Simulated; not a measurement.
# K4EuMg3F12: what a change of scf.mixing.preconditioner does

Level of theory: PBE, collinear spin, scalar-relativistic; plane waves to 420 eV (PAW set soft_2), k-mesh 2×2×2 shifted by half a step. These are the settings of the reference run.

Cell:

```
cell
1.0
    -4.0539    4.0539    4.0539
     4.0539   -4.0539    4.0539
     4.0539    4.0539   -4.0539
K Eu Mg F
4 1 3 12
Direct
  0.5000 0.5000 0.5000
  0.0000 0.0000 0.5000
  0.0000 0.5000 0.0000
  0.5000 0.0000 0.0000
  0.5000 0.5000 0.0000
  0.0000 0.0000 0.0000
  0.0000 0.5000 0.5000
  0.5000 0.0000 0.5000
  0.2500 0.0000 0.2500
  0.7737 0.5000 0.2737
  0.7500 0.0000 0.7500
  0.2263 0.5000 0.7263
  0.7500 0.2500 0.5000
  0.2500 0.7500 0.5000
  0.2263 0.2263 0.0000
  0.7737 0.7737 0.0000
  0.0000 0.2500 0.2500
  0.5000 0.7737 0.2737
  0.5000 0.2263 0.7263
  0.0000 0.7500 0.7500
```

The reference run of this cell is solved again as a single point with these keys changed:

| key | reference run | changed run |
| --- | --- | --- |
| scf.mixing.preconditioner | not typed | ldos |

How does the changed run end?



| quantity | reference run | changed run |
| --- | --- | --- |
| energy, changed less reference (meV an atom) | 0 | 0.0 |
| largest force (eV/Å) | 0.01 | 0.01 |
| gap on the mesh (eV) | 0.95 | 0.95 |
| moment of the cell (μB) | 7.00 | 7.00 |

The results hardly move, so this setting matters little here, or the typed value is the one that the program takes anyway. It took 14 iterations.

Caveats: the reference run: 4f shell without a U, which puts 4f levels too near the Fermi level; the reference run: open f or d shells may hold a state above the lowest; a single point, atoms not relaxed again; semilocal functionals make gaps too small and can close them.

Timing: 6 timed runs behind this needed 1 to 9.1 s of wall time each (median 2.5 s), on 8 threads of Arm Neoverse V1. Among them: PBE single point (20 atoms), 1 s; PBE relaxation (20 atoms), 2.5 s; PBE cell relaxation (5 atoms), 3.4 s; PBE phonon run, 9.1 s. Launch command: `dft run input.yaml --threads 8 --pin off --max-ram 14336MiB --backend cpu --events-out ev --progress --plain --runs-dir out`. The times give a sense of scale, and aren't a controlled comparison. The hosts were shared, and the program was a development build.
